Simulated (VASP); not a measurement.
# SrAlSi (P-6m2) in VASP: further runs, part 2 of 2

VASP 6.6.1. The steps go on from the part before.

### Step 3. Electric field gradients, LDA

File INCAR:

```
SYSTEM = SrAlSi
ALGO = Normal ; EDIFF = 1E-8
ENCUT = 520 ; GGA = CA
ISIF = 2 ; ISMEAR = -1
LASPH = .True. ; LCHARG = .False.
LEFG = .True. ; LREAL = .False.
LWAVE = .False. ; NBANDS = 16
NELM = 100 ; PREC = Accurate
SIGMA = 0.05
```

File KPOINTS:

```
k-points
0
Gamma
  9 9 7
  0 0 0
```

File POSCAR:

```
SrAlSi
1.0
    4.2497802178      0.0000000000      0.0000000000
   -2.1248901089      3.6804176291      0.0000000000
    0.0000000000      0.0000000000      4.7794960900
Sr Al Si
1 1 1
Direct
    0.0000000000      0.0000000000      0.0000000000
    0.6666666667      0.3333333333      0.5000000000
    0.3333333333      0.6666666667      0.5000000000
```

Potentials or basis: VASP PAW LDA potentials, release 64 (Sr_sv, Al, Si).

The run is started by

```console
> cat potpaw_LDA.64/Sr_sv/POTCAR potpaw_LDA.64/Al/POTCAR potpaw_LDA.64/Si/POTCAR > POTCAR
> mpirun -np 1 vasp_std > vasp.out
```

OUTCAR:

```text
SYSTEM = SrAlSi
   EDIFF = 1E-8
   ENCUT = 520
   GGA = CA
   ISIF = 2
   ISMEAR = -1
   LASPH = .True.
   LREAL = .False.
   NELM = 100
   PREC = Accurate

 ion  position               nearest neighbor table
   1  0.000  0.000  0.000-   2 3.43   3 3.43   2 3.43   3 3.43   3 3.43   3 3.43   2 3.43   2 3.43
                             2 3.43   2 3.43   3 3.43   3 3.43
   2  0.667  0.333  0.500-   3 2.45   3 2.45   3 2.45   1 3.43   1 3.43   1 3.43   1 3.43   1 3.43
                             1 3.43
   3  0.333  0.667  0.500-   2 2.45   2 2.45   2 2.45   1 3.43   1 3.43   1 3.43   1 3.43   1 3.43
                             1 3.43

  LATTYP: Found a hexagonal cell.
 ALAT       =     4.2497802178
 C/A-ratio  =     1.1246454746

  Lattice vectors:

 A1 = (   4.2497802178,   0.0000000000,   0.0000000000)
 A2 = (  -2.1248901089,   3.6804176291,   0.0000000000)
 A3 = (   0.0000000000,   0.0000000000,   4.7794960900)

Analysis of symmetry for initial positions (statically):
=====================================================================
 Subroutine PRICEL returns:
 Original cell was already a primitive cell.

 Routine SETGRP: Setting up the symmetry group for a
 hexagonal supercell.

 Subroutine GETGRP returns: Found 12 space group operations
 (whereof 12 operations were pure point group operations)
 out of a pool of 24 trial point group operations.

The static configuration has the point symmetry D_3h.

Analysis of symmetry for dynamics (positions and initial velocities):
=====================================================================
 Subroutine PRICEL returns:
 Original cell was already a primitive cell.

 Routine SETGRP: Setting up the symmetry group for a
 hexagonal supercell.

 Subroutine GETGRP returns: Found 12 space group operations
 (whereof 12 operations were pure point group operations)
 out of a pool of 24 trial point group operations.

The dynamic configuration has the point symmetry D_3h.

 Subroutine INISYM returns: Found 12 space group operations
 (whereof 12 operations are pure point group operations),
 and found     1 'primitive' translations

----------------------------------------------------------------------------------------

                                     Primitive cell

  volume of cell :      74.7559

  direct lattice vectors                    reciprocal lattice vectors
     4.249780218  0.000000000  0.000000000     0.235306286  0.135854148  0.000000000
    -2.124890109  3.680417629  0.000000000     0.000000000  0.271708295  0.000000000
     0.000000000  0.000000000  4.779496090     0.000000000  0.000000000  0.209227078

  length of vectors
     4.249780218  4.249780218  4.779496090     0.271708295  0.271708295  0.209227078

  position of ions in fractional coordinates (direct lattice)
     0.000000000  0.000000000  0.000000000
     0.666666667  0.333333333  0.500000000
     0.333333333  0.666666667  0.500000000

  ion indices of the primitive-cell ions
   primitive index   ion index
                 1           1
[... 87 lines left out ...]
   EMIN   =  10.00;   EMAX   =-10.00  energy-range for DOS
   EFERMI =   0.00;   METHOD = LEGACY
   ISMEAR =    -1;   SIGMA  =   0.05  broadening in eV -4-tet -1-fermi 0-gaus
   EFERMI_NEDOS =   21; number of points for ismear=-14 and -15
   IALGO  =     38    algorithm
   IMIX   =      4    mixing-type and parameters
     AMIX     =   0.40;   BMIX     =  1.00
     AMIX_MAG =   1.60;   BMIX_MAG =  1.00
  volume/ion in A,a.u.               =      24.92       168.16
  Fermi-wavevector in a.u.,A,eV,Ry     =   0.999254  1.888316 13.585535  0.998509
  Thomas-Fermi vector in A             =   2.131532
   LORBIT       =      0    0 simple, 1 ext, 2 COOP (PROOUT), +10 PAW based schemes
   GGA     = CA    functional components
   LHFCALC =     F    Hartree Fock is set to
   AEXX    =    0.0000 exact exchange contribution
   IVDW    =     0    specifies the selected vdW correction
   LEPSILON=     F    determine dielectric tensor
   LRPA    =     F    only Hartree local field effects (RPA)
 non-spin polarized calculation
  energy-cutoff  :      520.00
  volume of cell :       74.76
 maximum number of plane-waves:      2046
 NGX is ok and might be reduce to    32
   NGX = 15   NGY = 15   NGZ = 17

 number of electron      17.0000000 magnetization

 Free energy of the ion-electron system (eV)
  ---------------------------------------------------
  ext. energy  EPLUGINS =         0.00000000
  ---------------------------------------------------
  free energy    TOTEN  =       -13.36428689 eV

  energy without entropy =      -13.35486884  energy(sigma->0) =      -13.35957787

 E-fermi :   4.4744     XC(G=0):  -9.3861

 val. band max:        4.4556107875   @ k =   0.2222   0.0000   0.0000
 cond. band min:       4.5323754991   @ k =   0.1111   0.1111   0.0000
 fundamental gap:      0.0767647116
 Fermi energy:         4.4744090273

 k-point     1 :       0.0000    0.0000    0.0000
  band No.  band energies     occupation
      1     -30.7722      2.00000
      2     -12.9809      2.00000
      3     -12.8215      2.00000
      4     -12.8215      2.00000
      5      -5.2304      2.00000
      6       2.7414      2.00000
[... 433 lines left out ...]
      3     -12.9595      2.00000
      4     -12.9508      2.00000
      5      -3.1289      2.00000
      6      -1.2738      2.00000
[... 8 lines left out ...]
     15      10.0484      0.00000
     16      10.8328      0.00000

 [... further k-points ...]

------------------------ aborting loop because EDIFF is reached ----------------------------------------

  FORCE on cell =-STRESS in cart. coord.  units (eV):
  Direction    XX          YY          ZZ          XY          YZ          ZX
  --------------------------------------------------------------------------------------
  -------------------------------------------------------------------------------------
  Total       -1.2669225     -1.2669225     -1.4615567      0.0000000      0.0000000      0.0000000
  in kB      -27.1528200    -27.1528200    -31.3242419      0.0000000      0.0000000      0.0000000
  external PRESSURE =     -28.5432940 kB  Pullay stress =       0.0000000 kB

 VOLUME and BASIS-vectors are now :
 -----------------------------------------------------------------------------
  energy-cutoff  :      520.00
  volume of cell :       74.76
      direct lattice vectors                 reciprocal lattice vectors
     4.249780218  0.000000000  0.000000000     0.235306286  0.135854148  0.000000000
    -2.124890109  3.680417629  0.000000000     0.000000000  0.271708295  0.000000000
     0.000000000  0.000000000  4.779496090     0.000000000  0.000000000  0.209227078

 POSITION                                       TOTAL-FORCE (eV/Angst)
 -----------------------------------------------------------------------------------
      0.00000      0.00000      0.00000         0.000000     -0.000000      0.000000
      2.12489      1.22681      2.38975         0.000000      0.000000      0.000000
     -0.00000      2.45361      2.38975        -0.000000     -0.000000      0.000000
 -----------------------------------------------------------------------------------
    total drift:                                0.000000     -0.000000     -0.000000

  FREE ENERGIE OF THE ION-ELECTRON SYSTEM (eV)
  ---------------------------------------------------
  free  energy   TOTEN  =       -13.3642868934 eV

  energy  without entropy=      -13.3548688428  energy(sigma->0) =      -13.35957787

 Electric field gradients (V/A^2)
---------------------------------------------------------------------
 ion       V_xx      V_yy      V_zz      V_xy      V_xz      V_yz
---------------------------------------------------------------------
   1      -7.388    -7.388    14.776    -0.000     0.000     0.000
   2      -4.520    -4.520     9.040    -0.000     0.000     0.000
   3      -2.778    -2.777     5.555     0.000     0.000    -0.000
---------------------------------------------------------------------

 Electric field gradients after diagonalization (V/A^2)
 (convention: |V_zz| > |V_xx| > |V_yy|)
----------------------------------------------------------------------
 ion       V_xx      V_yy      V_zz     asymmetry (V_yy - V_xx)/ V_zz
----------------------------------------------------------------------
   1      -7.388    -7.388    14.776       0.000
   2      -4.520    -4.520     9.040       0.000
   3      -2.778    -2.777     5.555       0.000
----------------------------------------------------------------------

           NMR quadrupolar parameters

 Cq : quadrupolar parameter    Cq=e*Q*V_zz/h
 eta: asymmetry parameters     (V_yy - V_xx)/ V_zz
 Q  : nuclear electric quadrupole moment in mb (millibarn)
----------------------------------------------------------------------
 ion       Cq(MHz)       eta       Q (mb)
----------------------------------------------------------------------
   1       0.036       0.000       1.000
   2       0.022       0.000       1.000
   3       0.013       0.000       1.000
----------------------------------------------------------------------
```

Run time: 35 s. Hardware: 1 thread of Intel Xeon Platinum 8259CL at 2.50GHz (Skylake/Cascade Lake), shared host; peak memory 0.2 GiB.

What came out:

```yaml
Free_energy: -13.3643 eV
Pressure: -2.9 GPa
Band_gap_on_the_k_mesh: none (metal or under the smearing width)
```

Stress tensor (GPa, compression positive):
```
-2.72  0.00  0.00
 0.00 -2.72  0.00
 0.00  0.00 -3.13
```

Electric field gradients, principal values (V/Å²):
```
atom     Vxx     Vyy     Vzz
1 Sr  -7.388  -7.388  14.776
2 Al  -4.520  -4.520   9.040
3 Si  -2.777  -2.778   5.555
```
